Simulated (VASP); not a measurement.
Runs of VASP 6.6.1 on NbRh. The structure is orthorhombic, space group Pmma (No. 51). Conventional cell: a = 4.510 Å, b = 2.813 Å, c = 4.808 Å, α = 90.00°, β = 90.00°, γ = 90.00°. Around Rh (site symmetry mm2) lie 8 Nb at 2.74 to 2.83 Å and 4 Rh at 2.80 to 2.81 Å. Around Nb (site symmetry mm2) lie 8 Rh at 2.74 to 2.83 Å and 4 Nb at 2.81 to 2.85 Å. 

```tsv
level	U	gap on the mesh (eV)	pressure (GPa)	largest force (eV/Å)
r2SCAN+U	Nb d U = 4 eV, Rh d U = 4 eV	none	10.1	1.00
r2SCAN+U	Nb d U = 3 eV, Rh d U = 3 eV	none	9.4	(b)
r2SCAN+U	Nb d U = 8 eV, Rh d U = 8 eV	none	12.4	1.63
r2SCAN+U	Nb d U = 5 eV, Rh d U = 5 eV	none	10.7	1.14
r2SCAN	-	none	(a)	0.75
r2SCAN+U	Nb d U = 6 eV, Rh d U = 6 eV	none	11.3	1.30
r2SCAN+U	Nb d U = 2 eV, Rh d U = 2 eV	none	8.6	0.75
```

Alike in all rows: task single point; potentials or basis VASP PAW PBE potentials, release 64 (Rh_pv, Nb_sv); no spin polarisation; cell as given; k mesh 5 × 7 × 5; cutoff (eV) 520; smearing fermi-dirac 0.05 eV.

**Question.** Fill in the values left out.

**Answer.** (a) 6.9; (b) 0.87.

Caveats: the PAW data sets were made with another functional, which shifts forces and pressure a little; U without spin polarisation on a metal has little footing (some runs); the U is typed as a test and isn't derived for this compound (some runs).

A k mesh can miss the band edges, and the runs leave out spin-orbit coupling on Nb, Rh.

A gap of «none» marks a metal or a gap under the smearing width.

Wall-clock times with 4 atoms in the input: r2SCAN+U single point (6 runs), 4.7 to 7.1 min each; r2SCAN single point, 6.2 min. They ran on one MPI rank of Intel Xeon Platinum 8375C (Ice Lake). Launch command: `mpirun -np 1 vasp_std > vasp.out`. This isn't a like-for-like benchmark. The hosts were shared with other jobs.
